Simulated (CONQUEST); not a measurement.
Here is a CONQUEST 1.3 calculation.

Contents of Conquest_input:

```
IO.Title SrMoO3
IO.Coordinates coords.dat
IO.FractionalAtomicCoords T
IO.Iprint 2
IO.Iprint_init 1
General.NumberOfSpecies 3
General.PseudopotentialType hamann
AtomMove.TypeOfRun static
AtomMove.FullStress T
Grid.GridCutoff 150
DM.SolutionMethod diagon
Diag.MPMesh T
Diag.GammaCentred T
Diag.MPMeshX 7
Diag.MPMeshY 7
Diag.MPMeshZ 7
Diag.kT 0.00183747
minE.SCTolerance 1e-6
SC.MaxIters 100
IO.AtomChargeOutput T
%block ChemicalSpeciesLabel
1 95.940 Mo
2 87.620 Sr
3 16.000 O
%endblock
```

File coords.dat:

```
    7.7111767399     0.0000000000     0.0000000000
    0.0000000000     7.7111767399     0.0000000000
    0.0000000000     0.0000000000     7.7111767399
5
  0.0101250000   0.9945970000   0.9939720000 1 T T T
  0.5038950000   0.4990970000   0.5037990000 2 T T T
  0.4997180000   0.0025430000   0.9972320000 3 T T T
  0.9917560000   0.4998090000   0.9946810000 3 T T T
  0.9963980000   0.9989050000   0.4967320000 3 T T T
```

Potentials or basis: PseudoDojo NC PBE, DZ, grid cutoff 150 Ha.

Command:

```bash
$ OMP_NUM_THREADS=1 Conquest
```

Problem. What does it give for the Mulliken charges?

Solution. Mo +1.16; Sr +1.72; O -0.96 e.

Problem. What does it give for the band gap on the k mesh?

Solution. None (metal or under the smearing width).

Stress tensor (GPa, compression positive):
```
-7.20  0.07  0.05
 0.07 -7.43 -0.03
 0.05 -0.03 -7.44
```

Caveat: the atomic basis is small; the basis of atomic orbitals isn't converged, which shifts pressures, moduli and gaps.

Timing: the PBE single point behind this took 99 s on one thread of Intel Xeon Platinum 8488C (Sapphire Rapids). The host was shared with other jobs, which can slow a run.
